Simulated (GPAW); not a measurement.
ZrB:

```
Zr B
1.0
     0.00000    2.32500    2.32500
     2.32500    0.00000    2.32500
     2.32500    2.32500    0.00000
Zr B
1 1
Direct
  0.00000 0.00000 0.00000
  0.50000 0.50000 0.50000
```

- Program: GPAW 26.7.0
- Task: single point
- Functional: PBEsol
- Potentials or basis: PAW data sets generated in the run's folder for this functional
- Cutoff: 800 eV
- Basis: pw
- k mesh: 10 × 10 × 10
- Occupations: fermi-dirac, width 0.05 eV
- Spin: no spin polarisation

On this cell: pressure 28.6 GPa; largest force zero by symmetry; band gap on the k mesh none (metal or under the smearing width).

The same run follows on a disturbed copy (atoms moved at random, drawn with an rms of 0.05 Å):

```xyz
2
Lattice="0.0000 2.3250 2.3250 2.3250 0.0000 2.3250 2.3250 2.3250 0.0000" Properties=species:S:1:pos:R:3 pbc="T T T"
Zr    0.0327    0.0060    0.0193
B     2.3402    2.3660    2.3105
```

Question: What changes?

Answer: The energy (extrapolated to zero smearing) moves by +6.3 meV/atom; pressure 28.7 GPa; largest force 0.500 eV/Å; band gap on the k mesh none (metal or under the smearing width).

Forces in eV/Å, atoms in the order of the input:
```
Zr  -0.169  0.339 -0.327
B    0.169 -0.339  0.327
```

Stress tensor (GPa, compression positive):
```
28.56  0.07 -0.07
 0.07 28.81  0.13
-0.07  0.13 28.79
```

Caveats: the pressure on the cell as given is tens of GPa (some runs).

Of two timed runs behind this (PBEsol single point; inputs of 2 atoms), the shorter needed 24 s of wall time and the longer 3.6 min, on one thread of Arm Neoverse V2. The hosts were shared with other jobs, which can slow a run.
